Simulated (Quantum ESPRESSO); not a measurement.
A run of Quantum ESPRESSO 7.5 is set up as follows.

The input pw.in:

```
&CONTROL
  calculation = 'scf'
  prefix = 'pwscf'
  outdir = './tmp'
  pseudo_dir = './pseudo'
  tprnfor = .true.
  tstress = .true.
  disk_io = 'low'
/
&SYSTEM
  ibrav = 0
  nat = 3
  ntyp = 2
  ecutwfc = 55
  ecutrho = 440
  nbnd = 22
  occupations = 'smearing'
  smearing = 'fd'
  degauss = 0.00367493
/
&ELECTRONS
  conv_thr = 6d-10
  electron_maxstep = 120
  mixing_beta = 0.3
/
ATOMIC_SPECIES
Zr    91.2240 Zr_pbe_v1.uspp.F.UPF
O     15.9990 O.pbe-n-kjpaw_psl.0.1.UPF
CELL_PARAMETERS angstrom
   0.0000000000    2.5450727058    2.5450727058
   2.5450727058    0.0000000000    2.5450727058
   2.5450727058    2.5450727058    0.0000000000
ATOMIC_POSITIONS crystal
Zr    -0.0119080000   -0.0256170000    0.0202970000
O      0.7724290000    0.7148360000    0.7664010000
O      0.2429630000    0.2190340000    0.2861080000
K_POINTS automatic
5 5 5 0 0 0
HUBBARD {atomic}
U Zr-4d 6.2
```

File scf2.in:

```
&CONTROL
  calculation = 'scf'
  prefix = 'pwscf'
  outdir = './tmp'
  pseudo_dir = './pseudo'
  tprnfor = .true.
  tstress = .true.
  disk_io = 'low'
/
&SYSTEM
  ibrav = 0
  nat = 3
  ntyp = 2
  ecutwfc = 55
  ecutrho = 440
  nbnd = 22
  occupations = 'fixed'
/
&ELECTRONS
  conv_thr = 1d-11
  electron_maxstep = 120
  mixing_beta = 0.3
  startingpot = 'file'
  startingwfc = 'file'
/
ATOMIC_SPECIES
Zr    91.2240 Zr_pbe_v1.uspp.F.UPF
O     15.9990 O.pbe-n-kjpaw_psl.0.1.UPF
CELL_PARAMETERS angstrom
   0.0000000000    2.5450727058    2.5450727058
   2.5450727058    0.0000000000    2.5450727058
   2.5450727058    2.5450727058    0.0000000000
ATOMIC_POSITIONS crystal
Zr    -0.0119080000   -0.0256170000    0.0202970000
O      0.7724290000    0.7148360000    0.7664010000
O      0.2429630000    0.2190340000    0.2861080000
K_POINTS automatic
5 5 5 0 0 0
HUBBARD {atomic}
U Zr-4d 6.2
```

File berry1.in:

```
&CONTROL
  calculation = 'nscf'
  prefix = 'pwscf'
  outdir = './tmp'
  pseudo_dir = './pseudo'
  disk_io = 'low'
  lberry = .true.
  gdir = 1
  nppstr = 10
/
&SYSTEM
  ibrav = 0
  nat = 3
  ntyp = 2
  ecutwfc = 55
  ecutrho = 440
  occupations = 'fixed'
/
&ELECTRONS
  conv_thr = 1d-10
  electron_maxstep = 120
  mixing_beta = 0.3
/
ATOMIC_SPECIES
Zr    91.2240 Zr_pbe_v1.uspp.F.UPF
O     15.9990 O.pbe-n-kjpaw_psl.0.1.UPF
CELL_PARAMETERS angstrom
   0.0000000000    2.5450727058    2.5450727058
   2.5450727058    0.0000000000    2.5450727058
   2.5450727058    2.5450727058    0.0000000000
ATOMIC_POSITIONS crystal
Zr    -0.0119080000   -0.0256170000    0.0202970000
O      0.7724290000    0.7148360000    0.7664010000
O      0.2429630000    0.2190340000    0.2861080000
K_POINTS automatic
10 5 5 0 0 0
HUBBARD {atomic}
U Zr-4d 6.2
```

berry2.in

```
&CONTROL
  calculation = 'nscf'
  prefix = 'pwscf'
  outdir = './tmp'
  pseudo_dir = './pseudo'
  disk_io = 'low'
  lberry = .true.
  gdir = 2
  nppstr = 10
/
&SYSTEM
  ibrav = 0
  nat = 3
  ntyp = 2
  ecutwfc = 55
  ecutrho = 440
  occupations = 'fixed'
/
&ELECTRONS
  conv_thr = 1d-10
  electron_maxstep = 120
  mixing_beta = 0.3
/
ATOMIC_SPECIES
Zr    91.2240 Zr_pbe_v1.uspp.F.UPF
O     15.9990 O.pbe-n-kjpaw_psl.0.1.UPF
CELL_PARAMETERS angstrom
   0.0000000000    2.5450727058    2.5450727058
   2.5450727058    0.0000000000    2.5450727058
   2.5450727058    2.5450727058    0.0000000000
ATOMIC_POSITIONS crystal
Zr    -0.0119080000   -0.0256170000    0.0202970000
O      0.7724290000    0.7148360000    0.7664010000
O      0.2429630000    0.2190340000    0.2861080000
K_POINTS automatic
5 10 5 0 0 0
HUBBARD {atomic}
U Zr-4d 6.2
```

berry3.in

```
&CONTROL
  calculation = 'nscf'
  prefix = 'pwscf'
  outdir = './tmp'
  pseudo_dir = './pseudo'
  disk_io = 'low'
  lberry = .true.
  gdir = 3
  nppstr = 10
/
&SYSTEM
  ibrav = 0
  nat = 3
  ntyp = 2
  ecutwfc = 55
  ecutrho = 440
  occupations = 'fixed'
/
&ELECTRONS
  conv_thr = 1d-10
  electron_maxstep = 120
  mixing_beta = 0.3
/
ATOMIC_SPECIES
Zr    91.2240 Zr_pbe_v1.uspp.F.UPF
O     15.9990 O.pbe-n-kjpaw_psl.0.1.UPF
CELL_PARAMETERS angstrom
   0.0000000000    2.5450727058    2.5450727058
   2.5450727058    0.0000000000    2.5450727058
   2.5450727058    2.5450727058    0.0000000000
ATOMIC_POSITIONS crystal
Zr    -0.0119080000   -0.0256170000    0.0202970000
O      0.7724290000    0.7148360000    0.7664010000
O      0.2429630000    0.2190340000    0.2861080000
K_POINTS automatic
5 5 10 0 0 0
HUBBARD {atomic}
U Zr-4d 6.2
```

Potentials or basis: SSSP 1.3 efficiency PBE.

The run is started by

```sh
$ OMP_NUM_THREADS=1 pw.x -in pw.in > pw.out
$ OMP_NUM_THREADS=1 pw.x -in scf2.in > scf2.out
$ OMP_NUM_THREADS=1 pw.x -in berry1.in > berry1.out
$ OMP_NUM_THREADS=1 pw.x -in berry2.in > berry2.out
$ OMP_NUM_THREADS=1 pw.x -in berry3.in > berry3.out
```

**Question.** Estimate the largest force.

**Answer.** 0.992 eV/Å.

**Question.** What does it give for the pressure?

**Answer.** 12.9 GPa.

**Question.** Predict the band gap on the k mesh.

**Answer.** 4.54 eV, indirect (least direct gap 4.92 eV).

Berry-phase polarisation along the lattice vectors (C/m²): -0.176, 0.070, -0.052; quanta: 3.498, 3.498, 3.498

Caveat: the k mesh is coarse (spacing up to 0.43 Å⁻¹), so the values aren't converged; an odd mesh through Γ misses points on the zone boundary, where band edges often lie.

The Quantum ESPRESSO run behind this (3 atoms in its input) took 72 s of wall time on one thread of Intel Xeon 6975P-C (Granite Rapids). The host was shared, so the time is rough.
